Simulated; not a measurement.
# ZnGaAsSe: a single-point run

The task is a single-point run on ZnGaAsSe. The structure is shown as the input types it.

Method: density functional or hybrid calculation with the settings of its input, plane waves (as first typed).

1 further run of the same task is left out (it didn't finish). Runs told in other sessions of the task aren't counted.

### 1 The starting structure

The structure is trigonal, space group R3m (No. 160). Conventional cell: a = 4.003 Å, b = 4.003 Å, c = 19.700 Å, α = 90.00°, β = 90.00°, γ = 120.00°. Zn (site symmetry 3m) is surrounded by 1 As at 2.43 Å and 3 Se at 2.48 Å. Ga (site symmetry 3m) has 3 As at 2.44 Å and 1 Se at 2.47 Å in its first shell of neighbours. Around As (site symmetry 3m) lie 1 Zn at 2.43 Å and 3 Ga at 2.44 Å. Se (site symmetry 3m) has 1 Ga at 2.47 Å and 3 Zn at 2.48 Å in its first shell of neighbours.

Coordinates:

```
CELL_PARAMETERS angstrom
2.00157 1.15561 6.56670
-2.00157 1.15561 6.56670
0.00000 -2.31121 6.56670
ATOMIC_POSITIONS crystal
Zn 0.00223 0.00223 0.00223
Ga 0.49831 0.49831 0.49831
As 0.12556 0.12556 0.12556
Se 0.62391 0.62391 0.62391
```

### 2 Input and run

File input.yaml:

```yaml
crystal:
  lattice:
    - [2.0015706013, 1.1556073255, 6.5666964599]
    - [-2.0015706013, 1.1556073255, 6.5666964599]
    - [0.0, -2.311214651, 6.5666964599]
  atoms:
    - { symbol: Zn, position: [0.0022297413, 0.0022297413, 0.0022297413] }
    - { symbol: Ga, position: [0.4983052513, 0.4983052513, 0.4983052513] }
    - { symbol: As, position: [0.1255571393, 0.1255571393, 0.1255571393] }
    - { symbol: Se, position: [0.6239088679, 0.6239088679, 0.6239088679] }
kpoints:
  mp_grid: { grid: [6, 6, 6] }
hamiltonian:
  xc: r2scan
scf:
  occupations: { method: fixed }
  n_extra_bands: 5
  max_iter: 95
output:
  forces: true
  stress: true
  eigenvalues: true
basis:
  ecutwfc: 120
```

The run is started by

```sh
$ dft run input.yaml --threads 4 --pin off --max-ram 4608MiB --backend cpu --events-out ev --progress --plain --runs-dir out
```

What happens when this is run?

The run converged and reported no error, with warnings (cutoff below recommended, unresolved pair at count). It gives a pressure of 28 GPa, which is large; a structure far from rest gives such values too, whatever the setting.

In the input, basis.ecutwfc is 120. The cutoff lies far under what these potentials need. The potentials' recommended cutoff is 500 eV.

The test: delete basis.ecutwfc (the default then holds).

Cost: of two timed runs behind this (inputs of 4 atoms), the shorter took 1.6 s of wall time and the longer 8.8 s, on 4 threads of Arm Neoverse V2. Among them: r2SCAN single point, 8.8 s. The hosts were shared with other jobs. The program was a development build.
